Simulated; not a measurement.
LDA, PBE, PBEsol and r²SCAN on SnTe

```
Sn Te
1.0
     0.00000    3.15650    3.15650
     3.15650    0.00000    3.15650
     3.15650    3.15650    0.00000
Sn Te
1 1
Direct
  0.00000 0.00000 0.00000
  0.50000 0.50000 0.50000
```

Atoms are numbered in the order listed.

The cell is COD entry 9008726, as deposited and not checked against the literature; nothing was relaxed.

Spin–orbit coupling is left out, though it moves levels of the heavy atoms by tenths of an eV or more.

One fixed cell is solved with several functionals by full-potential LAPW, scalar-relativistically. A positive pressure means that the functional wants a larger cell.

The runs use a Γ-centred 11×11×11 k mesh, Fermi–Dirac smearing of 0.08 eV, basis error target 0.25 meV/atom, no spin polarisation.

Gaps under 0.4 eV may close at points that the mesh misses.

```tsv
setting	P (GPa)	gap over the k mesh and a high-symmetry path (eV)	lowest level at Γ above −25 eV, from the valence-band top or, without a gap, the Fermi level (eV)
PBE	?	0.08	-21.92
LDA	-1.71	0.09	-21.71
PBEsol	-0.53	0.13	-21.76
r²SCAN	1.26	0.05	?
```

(1) Fill in "lowest level at Γ above −25 eV, from the valence-band top or, without a gap, the Fermi level (eV)" for the row "r²SCAN".

(2) Give the missing entry: row "PBE", column "P (GPa)".

Answers

(1) -22.90.

(2) 2.03.

Timing: 4 timed runs behind this (inputs of 2 atoms) took 26 to 46 s of wall time each, on one thread of Arm Neoverse V1 or Intel Xeon Platinum 8259CL (Skylake/Cascade Lake). Launch command: `dft run input.yaml --threads 1 --pin off --max-ram 2048MiB --backend cpu --events-out ev --progress --plain --runs-dir out`. The hosts were shared, and the program was a development build.
